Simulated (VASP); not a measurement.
YTe:

```
Te Y
1.0
     0.00000    3.04000    3.04000
     3.04000    0.00000    3.04000
     3.04000    3.04000    0.00000
Te Y
1 1
Direct
  0.00000 0.00000 0.00000
  0.50000 0.50000 0.50000
```

| Item | Value |
| --- | --- |
| Program | VASP 6.6.1 |
| Task | relaxation of cell and atoms |
| Functional | revTPSS |
| Potentials or basis | VASP PAW PBE potentials, release 64 (Te, Y_sv) |
| Cutoff | 600 eV |
| k mesh | 8 × 8 × 8 |
| Occupations | gaussian, width 0.05 eV |
| Spin | no spin polarisation |

At the start: pressure 1.7 GPa; volume 28.09 Å³/atom.

Q: How do energy, volume and symmetry change on relaxing?

A: Over 3 steps the energy falls by 3.8 meV/atom and the volume is 28.82 Å³/atom (+2.6 %); space group Fm-3m (No. 225, to 0.05 Å).

The path:
```tsv
step	energy change (eV)	largest force (eV/Å)	pressure (GPa)	volume (Å³)
1	0.0000	0.0000	1.73	56.19
2	-0.0038	0.0000	-1.14	58.69
3	-0.0076	0.0000	-0.01	57.63
```

Final structure:
```cif
data_structure
_symmetry_space_group_name_H-M 'P 1'
_symmetry_Int_Tables_number 1
_cell_length_a 4.3357
_cell_length_b 4.3357
_cell_length_c 4.3357
_cell_angle_alpha 60.000
_cell_angle_beta 60.000
_cell_angle_gamma 60.000
_cell_volume 57.63
loop_
_atom_site_label
_atom_site_type_symbol
_atom_site_fract_x
_atom_site_fract_y
_atom_site_fract_z
_atom_site_occupancy
Te1 Te 0.00000 0.00000 0.00000 1
Y1 Y 0.50000 0.50000 0.50000 1
```

Caveat: the PAW data sets were made with another functional, which shifts forces and pressure a little.

The revTPSS cell relaxation behind this (2 atoms in its input) needed 2.4 min (wall time) on one MPI rank of Intel Xeon 6975P-C (Granite Rapids). The command was `mpirun -np 1 vasp_std > vasp.out`. The host was shared, so the time is rough.
